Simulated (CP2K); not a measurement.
Runs of CP2K 2026.2 on SiO2. The structure is tetragonal, space group P4_2/mnm (No. 136). The conventional cell has a = 4.233 Å, b = 4.233 Å, c = 2.693 Å, α = 90.00°, β = 90.00°, γ = 90.00°. Si (site symmetry mmm) is surrounded by 6 O at 1.78 to 1.84 Å. Around O (site symmetry m2m) lie 3 Si at 1.78 to 1.84 Å. The cell comes from a database or a generator and needn't be the stable form of this composition.

```tsv
level	gap on the mesh (eV)	pressure (GPa)	largest force (eV/Å)
LDA	4.87	-4.4	0.02
PBEsol	(c)	-2.4	0.03
AM05	4.84	-1.8	0.06
BLYP	5.15	(b)	2.06
PBE	4.92	0.7	0.07
TPSS	5.30	-2.8	0.10
PW91	4.96	(a)	0.10
```

Alike in all rows: task band structure; potentials or basis POTENTIAL_UZH Si GTH-PBE-q4, O GTH-PBE-q6; DZVP-MOLOPT-PBE-GTH basis; no spin polarisation; cell as given; k mesh 6 × 6 × 10; smearing fermi-dirac 0.05 eV.

Estimate the missing entries.

(a) 0.1; (b) 4.6; (c) 4.86.

Caveats: the basis of atomic orbitals isn't converged, which shifts pressures, moduli and gaps; the potentials were made for another functional, which shifts forces and pressure (some runs).

A k mesh can miss the band edges.

Not every run made on this cell is shown here.

Wall times with 6 atoms in the input: LDA band structure, 44 s; PBEsol band structure, 45 s; PBE band structure, 45 s; AM05 band structure, 45 s; PW91 band structure, 47 s; BLYP band structure, 67 s; TPSS band structure, 1.7 min. They ran on one thread of Arm Neoverse V1. This isn't a like-for-like benchmark. The hosts were shared with other jobs.
